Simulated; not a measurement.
**Convergence of Co$_{3}$W with the k-point mesh**

All numbers below come from DFT PBEsol, scalar-relativistic, plane waves, PAW.

```
CELL_PARAMETERS angstrom
3.54545 -0.00457 0.01321
-0.00457 3.58404 0.00899
0.01321 0.00899 3.59432
ATOMIC_POSITIONS crystal
Co 0.50350 0.54867 0.95201
Co 0.48552 0.01302 0.45786
Co 0.01495 0.50093 0.47656
W 0.02356 0.95717 0.03345
```

```json
{
  "plane-wave cutoff": "420 eV",
  "occupation rule": "Gaussian smearing, 0.1 eV",
  "list of starting moments (μB, in atom order)": "-0.27 -0.27 -0.27 0",
  "check for lower electronic states after the SCF": "on"
}
```

The atoms stay fixed while the k-point mesh is varied. ΔE is the energy extrapolated to zero smearing, less that of the reference run (8×8×8). The cell was strained and its atoms displaced at random, so that forces don't vanish. The meshes are Γ-centred. Spin–orbit coupling is left out. Pressure is positive in compression.

Times are rough; the reference took 3.5 min on 1 thread of Intel(R) Xeon(R) Platinum 8259CL CPU @ 2.50GHz (Skylake/Cascade Lake), on a shared host, peak memory 1 GiB.

(1) Tried: 1×1×1, 2×2×2, 4×4×4, 6×6×6, 8×8×8. From which k-point mesh on does the energy per atom stay within 100, 10 and 1 meV of the reference?

The check for lower electronic states wasn't made in the run 1×1×1.

Answers

(1) 4×4×4 for 100 meV, 4×4×4 for 10 meV, 6×6×6 for 1 meV. The reference itself isn't shown to be converged. At 4×4×4, where the energy is within 10 meV, force components still miss by up to 0.052 eV/Å, where the largest force is 4.032 eV/Å.

| mesh | ΔE (meV/atom) | P (GPa) | largest change of a force component (eV/Å) | cell moment (μB) | irreducible points | wall time (s) |
| --- | --- | --- | --- | --- | --- | --- |
| 1×1×1 | 863 | 15.83 | 4.010 | -3.00 | 1 | 4.8 |
| 2×2×2 | 192 | 10.76 | 1.046 | -1.29 | 8 | 8.9 |
| 4×4×4 | 2.45 | 6.32 | 0.052 | -0.49 | 36 | 34 |
| 6×6×6 | -0.38 | 6.66 | 0.014 | -0.70 | 112 | 95 |
| 8×8×8 | 0.00 | 6.79 | 0.000 | -0.76 | 260 | 210 |